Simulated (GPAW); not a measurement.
A run of GPAW 26.7.0 is set up as follows.

The input run.py:

```python
import json
import numpy as np
from ase.dft.bandgap import bandgap
from ase.io import write
from ase.spacegroup import crystal
from ase.units import GPa
from gpaw import GPAW, PW, setup_paths

setup_paths.insert(0, '.')

# Hg 2d
# Na 1a
atoms = crystal(['Hg', 'Na'],
                basis=[[0.6666666667, 0.3333333333, 0.5],
                       [0.0, 0.0, 0.0]],
                spacegroup=191, setting=1,  # P6/mmm
                cellpar=[5.029, 5.029, 3.2304, 90.0, 90.0, 120.0],
                primitive_cell=True)

calc = GPAW(mode=PW(800),
            xc='LDA',
            kpts={'size': (6, 6, 8), 'gamma': True},
            occupations={'name': 'fermi-dirac', 'width': 0.05},
            nbands=27,
            convergence={'density': 1e-05, 'energy': 1e-05},
            maxiter=150,
            txt='gpaw.txt')
atoms.calc = calc
energy = atoms.get_potential_energy()
forces = atoms.get_forces()
stress = atoms.get_stress()
calc.write('gs.gpw')
write('result.traj', atoms)
print(f'Energy: {energy:.6f} eV')
print('Forces (eV/A):')
print(forces.round(4))
print('Stress (GPa):', (stress / GPa).round(3))
print('Fermi level:', round(calc.get_fermi_level(), 4), 'eV')
print(f'Gap: {bandgap(calc)[0]:.4f} eV, direct: {bandgap(calc, direct=True)[0]:.4f} eV')

size = (10, 10, 12)
dense = calc.fixed_density(kpts={'size': size, 'gamma': True}, update_fermi_level=True,
                           convergence={'bands': 'CBM+2.0', 'eigenstates': 1e-7}, txt='dense.txt')
ef = dense.get_fermi_level()
index = np.round(dense.get_bz_k_points() * size).astype(int) % size
recip = 2 * np.pi * atoms.cell.reciprocal()
sheets = []
for s, e_kn in enumerate(dense.eigenvalues()):
    for n in range(e_kn.shape[1] - 2):
        if e_kn[:, n].min() < ef < e_kn[:, n].max():
            e = np.empty(size)
            e[tuple(index.T)] = e_kn[dense.get_bz_to_ibz_map(), n] - ef
            de = np.array([(np.roll(e, -1, c) - np.roll(e, 1, c)) * size[c] / 2 for c in range(3)])
            v = np.linalg.norm(np.einsum('vc,cxyz->vxyz', np.linalg.inv(recip), de), axis=0)
            w = np.exp(-(e / 0.1)**2) / (0.1 * np.pi**0.5)
            sheets.append({'spin': s, 'band': n, 'filled': (e < 0).mean(), 'dos': w.mean(), 'bottom': e.min(), 'top': e.max(),
                           'velocity': (w * v).sum() / w.sum() * 1.519267e5, 'slice': e[:, :, 0].round(3).tolist()})
            print(f'spin {s} band {n}: filled share {sheets[-1]["filled"]:.3f}, from {e.min():.3f} to {e.max():.3f} eV,',
                  f'{w.mean():.3f} states/eV, mean velocity {sheets[-1]["velocity"]:.3e} m/s')
print('Fermi level on the dense mesh:', round(ef, 4), 'eV,', len(sheets), 'sheets')
json.dump({'ef': ef, 'sheets': sheets}, open('fermi.json', 'w'))
```

Potentials or basis: PAW data sets generated in the run's folder for this functional, pw.

The run is started by

```bash
$ gpaw-setup -f LDA Hg Na
$ OMP_NUM_THREADS=1 python run.py
```

**Question.** Estimate the pressure.

**Answer.** -2.3 GPa.

**Question.** Estimate the band gap on the k mesh.

**Answer.** None (metal or under the smearing width).

The run has no spin-orbit coupling, so splittings on Hg are missing.

Time and hardware: the GPAW run behind this needed 5.4 min of wall time on one thread of Arm Neoverse N1. The host was shared with other jobs.
